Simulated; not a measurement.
# MoF6: the band gap up the ladder of functionals

The task here is to estimate one member of a computed series from the others.

Program: an electronic-structure code. PAW datasets, plane waves. The values are computed, spin-unpolarised, and not measurements.

## The structure to begin with

The cell was relaxed beforehand with r2SCAN+rVV10.

It is cubic, Im-3m (No. 229); a = 6.314 Å in the conventional setting, 17.98 Å³ an atom. Mo has 6 F at 1.83 Å; F has 1 Mo at 1.83 Å.

Coordinates:

```
CELL_PARAMETERS angstrom
-3.15716 3.15716 3.15716
3.15716 -3.15716 3.15716
3.15716 3.15716 -3.15716
ATOMIC_POSITIONS crystal
Mo 0.00000 0.00000 0.00000
F 0.71047 0.71047 0.00000
F 0.28953 0.28953 0.00000
F 0.00000 0.28953 0.28953
F 0.00000 0.71047 0.71047
F 0.71047 0.00000 0.71047
F 0.28953 0.00000 0.28953
```

Set-up of the first run:

input.yaml

```yaml
crystal:
  lattice:
    - [-3.1571624001, 3.1571624001, 3.1571624001]
    - [3.1571624001, -3.1571624001, 3.1571624001]
    - [3.1571624001, 3.1571624001, -3.1571624001]
  atoms:
    - { symbol: Mo, position: [0.0, 0.0, 0.0] }
    - { symbol: F, position: [0.7104691347, 0.7104691347, 0.0] }
    - { symbol: F, position: [0.2895308653, 0.2895308653, 0.0] }
    - { symbol: F, position: [0.0, 0.2895308653, 0.2895308653] }
    - { symbol: F, position: [0.0, 0.7104691347, 0.7104691347] }
    - { symbol: F, position: [0.7104691347, 0.0, 0.7104691347] }
    - { symbol: F, position: [0.2895308653, 0.0, 0.2895308653] }
kpoints:
  mp_grid: { grid: [6, 6, 6] }
  band_path:
    path:
      - [[0.0, 0.0, 0.0], [0.5, -0.5, 0.5], [1.746732474303e-17, -1.746732474303e-17, 0.5], [0.0, 0.0, 0.0], [0.25, 0.25, 0.25], [0.5, -0.5, 0.5]]
      - [[0.25, 0.25, 0.25], [1.746732474303e-17, -1.746732474303e-17, 0.5]]
    npoints: 10
hamiltonian:
  xc: pbe
scf:
  occupations: { method: fermi_dirac, width: 0.02 }
  n_extra_bands: 5
output:
  forces: true
  stress: true
  eigenvalues: true
```

Command:

```console
dft run input.yaml --threads 4 --pin off --max-ram 5529MiB --backend cpu --events-out ev --progress --plain --runs-dir out
```

Steps of the session up to this table: PBE bands along the symmetry lines; r2SCAN; HSE06; PBE+SOC at the same geometry; PBE0 at the same geometry.

One table of the session follows, with a row left open; its other results are not shown here.

```
  level  gap (eV)
    PBE      4.34
 r2SCAN         ?
  HSE06      6.08
PBE+SOC      4.30
   PBE0      6.87
```

Estimate the missing values for r2SCAN.

The run gave: gap (eV): 4.72. In the column «gap (eV)» it lies between PBE (4.34) and HSE06 (6.08).

Meshes: PBE 6×6×6, r2SCAN 6×6×6, HSE06 4×4×4, PBE+SOC 6×6×6, PBE0 4×4×4

Against HSE06, PBE is short by 1.74 eV, at 71 % of it, and r2SCAN 78 %. PBE0 lies 0.79 eV above HSE06, which differs from it by screening the long-range exchange.

Caveats from the session: Warnings in the runs' records: stress exchange threshold loose, stress scf threshold loose.

Cost: 5 timed runs behind this (inputs of 7 atoms) took 2.3 to 46 s of wall time each (median 9.1 s), on 4 threads of Arm Neoverse V1. Among them: PBE band structure, 2.3 s; r2SCAN single point, 3.4 s; PBE0 single point, 45 s; HSE06 single point, 46 s. The times give a sense of scale, and aren't a controlled comparison. The hosts were shared with other jobs. The program was a development build.
